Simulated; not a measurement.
# K2ThMo3O12 and a variant

Base: a measured structure from the Crystallography Open Database (COD), its atoms then relaxed with PBE in this cell.

```yaml
crystal:
  lattice:
    - [8.82450, -6.07150, 0.00000]
    - [8.82450, 6.07150, 0.00000]
    - [-1.45785, 0.00000, 5.16708]
  atoms:
    - { symbol: K, position: [0.78945, 0.54513, 0.42286] }
    - { symbol: K, position: [0.45487, 0.21055, 0.07714] }
    - { symbol: K, position: [0.21055, 0.45487, 0.57714] }
    - { symbol: K, position: [0.54513, 0.78945, 0.92286] }
    - { symbol: Th, position: [0.12838, 0.87162, 0.75000] }
    - { symbol: Th, position: [0.87162, 0.12838, 0.25000] }
    - { symbol: Mo, position: [0.35732, 0.64268, 0.25000] }
    - { symbol: Mo, position: [0.64268, 0.35732, 0.75000] }
    - { symbol: Mo, position: [0.95410, 0.73190, 0.10170] }
    - { symbol: Mo, position: [0.26810, 0.04590, 0.39830] }
    - { symbol: Mo, position: [0.04590, 0.26810, 0.89830] }
    - { symbol: Mo, position: [0.73190, 0.95410, 0.60170] }
    - { symbol: O, position: [0.96547, 0.88600, 0.34854] }
    - { symbol: O, position: [0.11400, 0.03453, 0.15146] }
    - { symbol: O, position: [0.03453, 0.11400, 0.65146] }
    - { symbol: O, position: [0.88600, 0.96547, 0.84854] }
    - { symbol: O, position: [0.36559, 0.48576, 0.06456] }
    - { symbol: O, position: [0.51424, 0.63441, 0.43544] }
    - { symbol: O, position: [0.63441, 0.51424, 0.93544] }
    - { symbol: O, position: [0.48576, 0.36559, 0.56456] }
    - { symbol: O, position: [0.80285, 0.74645, 0.88840] }
    - { symbol: O, position: [0.25355, 0.19715, 0.61160] }
    - { symbol: O, position: [0.19715, 0.25355, 0.11160] }
    - { symbol: O, position: [0.74645, 0.80285, 0.38840] }
    - { symbol: O, position: [0.99334, 0.59246, 0.25007] }
    - { symbol: O, position: [0.40754, 0.00666, 0.24993] }
    - { symbol: O, position: [0.00666, 0.40754, 0.74993] }
    - { symbol: O, position: [0.59246, 0.99334, 0.75007] }
    - { symbol: O, position: [0.23041, 0.68467, 0.46078] }
    - { symbol: O, position: [0.31533, 0.76959, 0.03922] }
    - { symbol: O, position: [0.76959, 0.31533, 0.53922] }
    - { symbol: O, position: [0.68467, 0.23041, 0.96078] }
    - { symbol: O, position: [0.92098, 0.29755, 0.10130] }
    - { symbol: O, position: [0.70245, 0.07902, 0.39870] }
    - { symbol: O, position: [0.07902, 0.70245, 0.89870] }
    - { symbol: O, position: [0.29755, 0.92098, 0.60130] }
```

Atom numbers follow the list; atoms alike are taken as one site, whose name carries the number of the first.

All values are calculated (DFT, PBE, plane waves and PAW, scalar-relativistic, 420 eV cutoff, Γ-centred 2×2×4 k-points, Fermi–Dirac smearing 0.02 eV), not measured. The variant's k-mesh is 3×3×4.

Gradients in 10²¹ V/m²:

```
site           atoms  V_zz base  η base  V_zz variant  η variant
   K      1, 2, 3, 4       1.20    0.69          1.36       0.86
  Th            5, 6     -16.72    0.94         18.37       0.79
 Mo7            7, 8       2.33    0.93          1.49       0.50
 Mo9   9, 10, 11, 12       6.24    0.72          5.99       0.93
 O13  13, 14, 15, 16       3.60    0.24          3.37       0.22
 O17  17, 18, 19, 20      -2.12    0.19         -2.03       0.13
 O21  21, 22, 23, 24      -2.35    0.38         -2.43       0.40
 O25  25, 26, 27, 28      -2.24    0.25         -2.11       0.29
 O29  29, 30, 31, 32       3.41    0.66          3.29       0.70
 O33  33, 34, 35, 36       2.99    0.94         -2.80       0.85
```

Problem. Which change was made?
A. volume scaled by 1.04, ions at fixed fractional positions
B. volume scaled by 0.95, ions at fixed fractional positions
C. z compressed by 4 %, ions at fixed fractional positions
D. x compressed by 3 %, ions at fixed fractional positions

Solution. D. The largest change of V_zz along a kept axis is on Mo7, from 2.33 to 1.49. The whole tensor moves most on Th, by 7.64 along its most changed direction. In per cent, |V_zz| changes by +13 on K, -36 to -4 on Mo, -6 to +3 on O (all sites that start above 0.5, bar those whose gradient vanishes or changes sign or whose main axis turns by over 40°). Where |V_zz| stays above 0.1 and the axes keep their order, η moves most on Mo9, from 0.72 to 0.93. On Mo7 V_xx and V_yy change places (or their axes turn by over 50°), so the two values of η hide a larger change. On Th, O33 the largest principal value lies along another axis in the second run, so the two V_zz can't be compared directly.

Spin–orbit coupling is left out, which shifts gradients on Th by tens of per cent.
For the variant: At this changed cell the PBE pressure is 7 GPa. The atoms aren't relaxed in the changed cell (largest force 1.1 eV/Å).

Cost: 5 timed runs behind this (inputs of 36 atoms) took 1.9 to 6.3 min of wall time each (median 2.7 min), on one thread of Arm Neoverse V2. Launch command: `dft run input.yaml --threads 1 --pin off --max-ram 3072MiB --backend cpu --events-out ev --progress --plain --runs-dir out`. The hosts were shared with other jobs. The program was a development build.
